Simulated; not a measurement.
# SnP: which structure is lowest, part 2 of 2

2 trial structures of SnP are relaxed, then compared.

DFT r2SCAN, scalar-relativistic, plane waves, PAW. Earlier steps stand in the parts before.

### 5 Quick check of gap, pressure and forces (candidate B)

File input.yaml:

```yaml
crystal:
  lattice:
    - [0.0, 2.7793363473, 2.7793363473]
    - [2.7793363473, 0.0, 2.7793363473]
    - [2.7793363473, 2.7793363473, 0.0]
  atoms:
    - { symbol: Sn, position: [0.5, 0.5, 0.5] }
    - { symbol: P, position: [0.0, 0.0, 0.0] }
basis:
  ecutwfc: 500
kpoints:
  mp_grid: { grid: [6, 6, 6] }
hamiltonian:
  xc: r2scan
scf:
  occupations: { method: gaussian, width: 0.1 }
  lower_state_search: "off"
output:
  forces: true
  stress: true
  eigenvalues: true
```

The log of the run (excerpt; [...] marks lines left out):

```text
Warning: RAYON_NUM_THREADS=1 ignored (pool sized by the plan → 1); use --threads N
[...]
Pseudopotentials: kind: paw
Pseudopotential: Sn, paw, valence charge 14, recommended cutoff 500 eV (meta_gga), Sn.paw
Pseudopotential: P, paw, valence charge 5, recommended cutoff 500 eV (meta_gga), P.paw
Functional definition: r2SCAN
[...]
Crystal: 2 atoms, lattice volume = 42.939 Å³
Basis set: ecut = 500 eV, 1067 PW (Γ), exchange–correlation on 120×120×120 points (64 copies of the dense FFT grid, shifted against one another)
Bands: 14, of which v1, the nominal top of the filled ones, is band 10 counted from 1 (9 counted from 0)
Symmetry: 48 space group operations
Space group: Fm-3m (ITA 225), of the structure as read, at distance tolerance 3.5e-5 Å
k-points: 16 of 216
[...]
SCF iter   1: F=-6797.764469 eV  HF=-6797.747192 eV  |F-HF|=1.73e-2  |Δ(HF+E_count)|=         —  Δρ=5.57e-3  dr2=8.85e-3  dr2_τ=3.11e-3  ethr=1.77e-3  ⟨swp⟩=5.8  Hψ=1413  notcnv=0
[...]
SCF iter   7: F=-6797.768909 eV  HF=-6797.768909 eV  |F-HF|=3.38e-10  |Δ(HF+E_count)|=   1.63e-9  Δρ=1.40e-6  dr2=6.84e-10  dr2_τ=4.57e-11  ethr=5.26e-10  ⟨swp⟩=8.6  Hψ=1208  notcnv=0
[...]
SCF converged after 7 iterations
Free energy (F): -6797.768909 eV
[...]
E sigma→0 (E₀):  -6797.766443 eV
Entropy (-TS):   -0.004932 eV (-2.466 meV/atom)
Fermi energy:    9.946927 eV
[...]
--- Forces (eV/Å), atoms counted from 1 ---
  atom   1  Sn     0.00000000    -0.00000000     0.00000000
  atom   2  P     -0.00000000    -0.00000000    -0.00000000
[...]
--- Stress (GPa, compression-positive) ---
       -0.587374       0.000000       0.000000
       -0.000000      -0.587374       0.000000
        0.000000      -0.000000      -0.587374
  P = ⅓ Tr σ = -0.5874 GPa (-5.874 kbar)
--- Band table (eV; the first three rows and the last of 16) ---
  k-point 0: bands = ["-12.1001", "-12.1001", "-12.0907", "-12.0907", "-12.0907", "-3.5782", "8.7127", "8.7760", "8.7760", "8.7760", "16.3275", "16.3275", "16.3275", "16.6123"]
[...]
```

Wall time 2.2 s (1 thread of an Arm CPU, shared host); peak memory 0.39 GiB.

From the probe: pressure -0.6 GPa, largest force 0.00 eV/Å, gap on this mesh none (metal). The gap decides the next run's mesh: 14×14×14 points.

### 6 Relaxing cell and atoms (candidate B)

input.yaml, as its differences from that of step 5:

```diff
@@ -11,3 +11,3 @@
 kpoints:
-  mp_grid: { grid: [6, 6, 6] }
+  mp_grid: { grid: [14, 14, 14] }
 hamiltonian:
@@ -16,3 +16,2 @@
   occupations: { method: gaussian, width: 0.1 }
-  lower_state_search: "off"
 output:
@@ -21 +20,6 @@
   eigenvalues: true
+relax:
+  adjacent_minimum: "off"
+  f_tol: 0.01
+  max_steps: 80
+  cell: { stress_tol: 0.05 }
```

The log of the run (excerpt; [...] marks lines left out):

```text
Warning: RAYON_NUM_THREADS=1 ignored (pool sized by the plan → 1); use --threads N
[...]
[... 4 set-up lines as earlier in the session ...]
[...]
Crystal: 2 atoms, lattice volume = 42.939 Å³
Basis set: ecut = 500 eV, 1067 PW (Γ), exchange–correlation on 120×120×120 points (64 copies of the dense FFT grid, shifted against one another)
Bands: 14, of which v1, the nominal top of the filled ones, is band 10 counted from 1 (9 counted from 0)
[... 2 set-up lines as earlier in the session ...]
k-points: 104 of 2744
[...]
--- Stress (GPa, compression-positive) ---
       -0.002599      -0.000000       0.000000
       -0.000000      -0.002599      -0.000000
        0.000000       0.000000      -0.002599
  P = ⅓ Tr σ = -0.0026 GPa (-0.026 kbar)
--- Band table (eV; the first three rows and the last of 104) ---
  k-point 0: bands = ["-12.0507", "-12.0507", "-12.0413", "-12.0413", "-12.0413", "-3.5405", "8.8233", "8.8470", "8.8470", "8.8470", "16.3925", "16.3925", "16.3925", "16.7016"]
[...]
--- Relaxed structure (3 steps of the walk, 3 accepted, 1 SCFs on fresh bases) ---
  F+E_penalty+E_count = -6797.81013714 eV   max|allowed force component| = 1.998e-29 eV/Å   (the final SCF, on the basis selected at the relaxed cell)
  cell:  # Å, volume = 42.7537 Å³
    - [2.292917414803015e-34, 2.77533044287247, 2.77533044287247]
    - [2.77533044287247, 8.757670681539296e-35, 2.77533044287247]
    - [2.77533044287247, 2.77533044287247, 6.289599853105495e-35]
  atoms:
    - { symbol: Sn, position: [0.5, 0.5, 0.5] }
    - { symbol: P, position: [6.767050573342357e-38, -1.1278417619961426e-37, -4.736935399334071e-37] }
```

Wall time 27 s (1 thread of an Arm CPU, shared host); peak memory 0.49 GiB.

Step by step:

| step | energy from step 1 (eV/cell) | largest force component (eV/Å) | pressure (GPa) | volume (Å³) |
| --- | --- | --- | --- | --- |
| 1 | 0.0000 | 0.0000 | -0.36 | 42.94 |
| 2 | -0.0001 | 0.0000 | 0.34 | 42.58 |
| 3 | -0.0002 | 0.0000 | 0.00 | 42.75 |
| 4 | -0.0002 | 0.0000 | 0.00 | 42.75 |

Step 1 is the start. Step 4 repeats the geometry before it on a plane-wave basis chosen anew for that cell, so its energy need not be comparable with the rows above.

Lengths and angles in the start's conventional setting:

|  | before | after | change |
| --- | --- | --- | --- |
| a (Å) | 5.559 | 5.551 | -0.1 % |
| b (Å) | 5.559 | 5.551 | -0.1 % |
| c (Å) | 5.559 | 5.551 | -0.1 % |
| volume (Å³/atom) | 21.47 | 21.38 | -0.4 % |
| shortest distance (Å) | 2.779 | 2.775 | -0.1 % |
| space group (0.01 Å) | Fm-3m | Fm-3m | same |

Forces and stress were held to the start's 48 operations: a distortion of lower symmetry was not tested.

### 7 What came out

This closing draws on all 2 parts.

Formation energies count from the elements, computed with the same settings in runs not shown here.

```
candidate                                                             start  space group at the end  atoms  volume (Å³/atom)  energy above the lowest (meV/atom)  gap on the mesh (eV)  formation energy (eV/atom)
        A               structure reported for this formula (I4mm, No. 107)                    I4mm      2             22.37                                 0.0                  0.00                      -0.012
        B  structure listed in a database for this formula (Fm-3m, No. 225)                   Fm-3m      2             21.38                                 9.4                  0.00                      -0.002
```

What this shows: A (I4mm) is lowest, 9 meV/atom under B. The ranking holds among these candidates alone. With -0.01 eV/atom the lowest lies under the elements, which doesn't yet make it stable against other compounds of them.
